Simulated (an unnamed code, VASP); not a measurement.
# Be2V: VASP beside the unnamed code

Wanted: the spread between two codes on one cell, functional and k mesh. The two relaxations start from unlike cells of this crystal (the structure described is the unnamed code's start), so only their ends are compared.

Method: plane waves, with VASP 6.6.1 beside it; LDA, in the unnamed code.

**1. The structure**

The structure is hexagonal, space group P6_3/mmc (No. 194). Conventional cell: a = 4.362 Å, b = 4.362 Å, c = 7.033 Å, α = 90.00°, β = 90.00°, γ = 120.00°. Nearest to Be lie 6 Be at 2.18 Å and 6 V at 2.56 Å. Nearest to Be lie 6 Be at 2.12 to 2.24 Å and 6 V at 2.53 to 2.54 Å. Nearest to V lie 12 Be at 2.53 to 2.56 Å and 4 V at 2.57 to 2.69 Å. Farther neighbours are not listed.

**2. The unnamed code: relaxation of cell and atoms, LDA**

The unnamed code runs on its default PAW (the set named soft_2) files.

The relaxed volume is the usual yardstick between codes: in a stiff, nearly cubic crystal its relative difference is about their pressure difference at one cell divided by the bulk modulus.

input.yaml reads:

```yaml
crystal:
  lattice:
    - [4.3615329011, 0.0, 0.0]
    - [-2.1807664505, 3.7771982918, 0.0]
    - [0.0, 0.0, 7.03320941]
  atoms:
    - { symbol: Be, position: [0.0, 0.0, 0.0] }
    - { symbol: Be, position: [0.0, 0.0, 0.5] }
    - { symbol: Be, position: [0.82860493, 0.65720986, 0.25] }
    - { symbol: Be, position: [0.17139507, 0.82860493, 0.75] }
    - { symbol: Be, position: [0.65720986, 0.82860493, 0.75] }
    - { symbol: Be, position: [0.34279014, 0.17139507, 0.25] }
    - { symbol: Be, position: [0.82860493, 0.17139507, 0.25] }
    - { symbol: Be, position: [0.17139507, 0.34279014, 0.75] }
    - { symbol: V, position: [0.33333333, 0.66666667, 0.06711126] }
    - { symbol: V, position: [0.66666667, 0.33333333, 0.56711126] }
    - { symbol: V, position: [0.66666667, 0.33333333, 0.93288874] }
    - { symbol: V, position: [0.33333333, 0.66666667, 0.43288874] }
kpoints:
  mp_grid: { grid: [9, 9, 4] }
hamiltonian:
  xc: lda
scf:
  occupations: { method: gaussian, width: 0.1 }
output:
  forces: true
  stress: true
  eigenvalues: true
relax:
  adjacent_minimum: "off"
  f_tol: 0.005
  max_steps: 60
  cell: { stress_tol: 0.03 }
```

Launch:

```
$ dft run input.yaml --threads 4 --pin off --max-ram 16384MiB --backend cpu --events-out ev --progress --plain --runs-dir out
```

Numbers of over 12 decimals in the logs are rounded to 6 here.

Log:

```text
Engine: dft, aarch64-unknown-linux-gnu
Pseudopotentials: kind: paw
Pseudopotential: Be, paw, valence charge 2, recommended cutoff 420 eV (normal), Be.paw
Pseudopotential: V, paw, valence charge 13, recommended cutoff 420 eV (normal), V.paw
Functional definition: SPW92
  exchange = slater_x
  correlation = pw_c
Crystal: 12 atoms, lattice volume = 115.868 Å³
Basis set: ecut = 420 eV, 2297 PW (Γ)
Bands: 46, of which v1, the nominal top of the filled ones, is band 34 counted from 1 (33 counted from 0)
Symmetry: 24 space group operations
Space group: P63/mmc (ITA 194), of the structure as read, at distance tolerance 4.9e-5 Å
k-points: 36 of 324
Non-local potential: Be, projectors of the file, l = 0: 2, l = 1: 2, l = 2: 1
Non-local potential: V, projectors of the file, l = 0: 3, l = 1: 2, l = 2: 3, l = 3: 1
PAW form: soft (Blöchl's): semilocal exchange-correlation on the pseudo side does not see the compensation charge
PAW frozen core: Be, regenerated for the run's functional, and the local potential with it (the file was generated under x = pbe(κ = 0.804, μ = 0.219515), c = pbe(β = 0.066725))
PAW frozen core: V, regenerated for the run's functional, and the local potential with it (the file was generated under x = pbe(κ = 0.804, μ = 0.219515), c = pbe(β = 0.066725))
PAW one-centre angular grid: Be, 110 points (default); XC on 64 Gauss nodes
PAW one-centre angular grid: V, 590 points (default); XC on 64 Gauss nodes
Initial density: superposition of atomic densities (neutral atoms: chi_scale 0, normalization atom), corrected by the library's trained network
Initial wavefunctions: pseudopotential atomic-orbital guess
Functional: x = slater, c = lda
SCF iter   1: F=—  HF=-12149.986211 eV  |F-HF|=—  |Δ(HF+E_count)|=         —  Δρ=8.92e-3  dr2=1.83e-1  ethr=1.77e-3  ⟨swp⟩=8.5  Hψ=7583  notcnv=0  defer=2
preconditioner: auto → Kerker (q_TF=auto, 2.496 Å⁻¹)  [metal: Δε(μ)=0.025 eV  Ē_g=4.437 eV  σ=0.100 eV  W_gap=0.14  n_scr=34 (ndim 8)  ℏωp=20.7 eV  f_vac=0.000  D(μ)=7.36/eV (n_scr^D=72)]
SCF iter   2: F=—  HF=-12149.960817 eV  |F-HF|=—  |Δ(HF+E_count)|=   2.54e-2  Δρ=4.38e-3  dr2=3.75e-2  ethr=2.69e-4  ⟨swp⟩=1.0  Hψ=1944  notcnv=0  defer=2
SCF iter   3: F=—  HF=-12149.953369 eV  |F-HF|=—  |Δ(HF+E_count)|=   7.45e-3  Δρ=7.64e-4  dr2=1.01e-3  ethr=5.52e-5  ⟨swp⟩=2.0  Hψ=1965  notcnv=0  defer=2
SCF iter   4: F=—  HF=-12149.953183 eV  |F-HF|=—  |Δ(HF+E_count)|=   1.86e-4  Δρ=1.68e-4  dr2=3.13e-5  ethr=1.48e-6  ⟨swp⟩=2.0  Hψ=2128  notcnv=0  defer=2
SCF iter   5: F=—  HF=-12149.953183 eV  |F-HF|=—  |Δ(HF+E_count)|=   9.57e-8  Δρ=2.96e-5  dr2=7.34e-7  ethr=4.60e-8  ⟨swp⟩=2.0  Hψ=2035  notcnv=0  defer=2
SCF iter   6: F=-12149.953183 eV  HF=-12149.953183 eV  |F-HF|=4.57e-8  |Δ(HF+E_count)|=   9.86e-8  Δρ=8.38e-6  dr2=5.39e-8  ethr=1.47e-10  ⟨swp⟩=8.3  Hψ=6544  notcnv=0
SCF 1 converged in 6 iterations: F = -12149.953183 eV  dr2 = 5.39e-8
  greatest PAW one-centre occupation: 1.000 electrons in one spin orbital (limit 2), on the V atom at site 11 (counted from 0), in its partial waves of l = 0
relax step   1: F+E_penalty+E_count = -12149.95318289 eV  Δ(F+E_penalty+E_count) = +0.000e0 eV  max|allowed force component| = 7.547e-2 eV/Å  Δτ_max = 0.0000 Å  P = -8.207 GPa  Ω = 115.868 Å³  (6 SCF iters, dr2 threshold 1.00e-7 eV, accepted)
[...]
relax step   6: F+E_penalty+E_count = -12150.10737558 eV  Δ(F+E_penalty+E_count) = -8.252e-6 eV  max|allowed force component| = 1.102e-3 eV/Å  Δτ_max = 0.0001 Å  P = -0.000 GPa  Ω = 110.105 Å³  energy of the carried Pulay correction = +5.546e-6 eV  (6 SCF iters, dr2 threshold 5.40e-9 eV, accepted)
[...]
relax step   7: F+E_penalty+E_count = -12150.10737073 eV  Δ(F+E_penalty+E_count) = +4.844e-6 eV  max|allowed force component| = 1.095e-3 eV/Å  Δτ_max = 0.0000 Å  P = -0.000 GPa  Ω = 110.105 Å³  stress off target by 1.07e-2 GPa  SCF on the basis re-selected at this cell (its energy is not comparable with the rows above)  (7 SCF iters)
basis re-selected at this cell: Δ(F+E_penalty+E_count) = +4.844e-6 eV, ΔP = -0.000 GPa vs the last step (what re-selecting the basis moved, of the pressure what is left beyond the Pulay correction that the steps carried, after the strain that the cell walked since its last selection, with what the two solves' SCF thresholds leave and, on support functions, any second-order correction that the steps lacked; it is no m [...]
SCF converged after 7 iterations
Free energy (F): -12150.107371 eV
Harris-Foulkes:  -12150.107371 eV  (|F-HF|=3.64e-12)
Internal energy: -12150.069532 eV  (E = F + TS)
E sigma→0 (E₀):  -12150.088451 eV
Entropy (-TS):   -0.037839 eV (-3.153 meV/atom)
Fermi energy:    11.661941 eV
--- Per-component energies (eV) ---
  E_band       = -685.279603
  E_kinetic    = 1523.780892
  E_local      = -5117.434379  (includes V_loc(G=0)·N_el)
  E_nonlocal   = -126.020318
  E_hartree    = 2336.618525
  E_xc         = -680.070222
  E_vxc        = -833.508948  (∫ρ·V_xc dr)
  E_paw        = -4687.049957  (= ΣΔE_a)
  E_vpaw       = -805.334903  (= ΣTr[D̂ρ^β])
  E_aug_tail   = 0.001003  (compensation charges beyond the density's cutoff)
  E_ewald      = -5401.521970
  E_core_change = 1.626896  (= ΣΔE_core)
  E_smearing   = -0.037839  (= −TS)
  E_closure    = 0.000000  (closes the sum)
  Σ components = -12150.107371   (vs F -12150.107371, Δ=0.00e0)
--- Forces (eV/Å), atoms counted from 1 ---
  atom   1  Be     0.00000000     0.00000000    -0.00000000
  atom   2  Be     0.00000000    -0.00000000     0.00000000
  atom   3  Be    -0.00000000    -0.00043593     0.00000000
  atom   4  Be     0.00037752    -0.00021796     0.00000000
  atom   5  Be    -0.00037752    -0.00021796    -0.00000000
  atom   6  Be     0.00037752     0.00021796     0.00000000
  atom   7  Be    -0.00037752     0.00021796    -0.00000000
  atom   8  Be     0.00000000     0.00043593    -0.00000000
  atom   9  V      0.00000000    -0.00000000     0.00109549
  atom  10  V     -0.00000000     0.00000000     0.00109549
  atom  11  V     -0.00000000     0.00000000    -0.00109549
  atom  12  V      0.00000000    -0.00000000    -0.00109549
  max |Σ_I F_I| component: 3.93e-17 eV/Å
--- Stress (GPa, compression-positive) ---
       -0.005767      -0.000000       0.000000
       -0.000000      -0.005767      -0.000000
        0.000000      -0.000000       0.010682
  P = ⅓ Tr σ = -0.0003 GPa (-0.003 kbar)
--- Band table (eV; the first three rows and the last of 36) ---
  k-point 0: bands = [... 30 lower, 10.9502, 10.9502, 11.3084, 11.3084, 11.8862, 11.9131, 13.8505, 13.8505, ... 8 higher]
  k-point 1: bands = [... 30 lower, 10.9537, 10.9537, 11.2395, 11.2395, 11.4640, 11.5726, 13.9574, 13.9574, ... 8 higher]
  k-point 2: bands = [... 30 lower, 11.0792, 11.0792, 11.0792, 11.0792, 11.1733, 11.1733, 14.1456, 14.1456, ... 8 higher]
  k-point 35: bands = [... 30 lower, 11.3527, 11.3527, 11.6514, 11.6514, 12.2219, 12.2219, 12.7855, 12.7855, ... 8 higher]
--- Relaxed structure (5 steps of the walk, 5 accepted, 2 SCFs on fresh bases) ---
  F+E_penalty+E_count = -12150.10737073 eV   max|allowed force component| = 1.095e-3 eV/Å   (the final SCF, on the basis selected at the relaxed cell)
  cell:  # Å, volume = 110.1048 Å³
    - [4.289919, -2.839347092484259e-11, 0.0]
    - [-2.144960, 3.715179, 0.0]
    - [0.0, 0.0, 6.908396]
  atoms:
    - { symbol: Be, position: [0, 0, 0] }
    - { symbol: Be, position: [0, 0, 0.5] }
    - { symbol: Be, position: [0.828678, 0.657357, 0.25] }
    - { symbol: Be, position: [0.171322, 0.828678, 0.75] }
    - { symbol: Be, position: [0.657357, 0.828678, 0.75] }
    - { symbol: Be, position: [0.342643, 0.171322, 0.25] }
    - { symbol: Be, position: [0.828678, 0.171322, 0.25] }
    - { symbol: Be, position: [0.171322, 0.342643, 0.75] }
    - { symbol: V, position: [0.333333, 0.666667, 0.067594] }
    - { symbol: V, position: [0.666667, 0.333333, 0.567594] }
    - { symbol: V, position: [0.666667, 0.333333, 0.932406] }
    - { symbol: V, position: [0.333333, 0.666667, 0.432406] }
```

Run time: 22 s. Hardware: 4 threads of Arm Neoverse V1, shared host; peak memory 0.55 GiB.

Reading the cycles: dr2 is the Hartree energy of the density residual (eV), the measure of convergence; HF is the Harris–Foulkes estimate of the energy, which meets the free energy F at convergence.

[end of part 1 of 2]

[Lines on the potential files, build, host, timing and source positions are cut from VASP's logs without a mark.]

[Logs are printed without paths, hosts, clocks, repeated set-up lines and the standing remarks that a program may print on its own settings, such as how far it seeks lower states.]

[Hosts, paths, dates, database ids (printed as entryN), source tags and the programs' standing remarks are cut or masked in the printed files.]

[VASP runs that did not converge can be left out without a line of their own.]
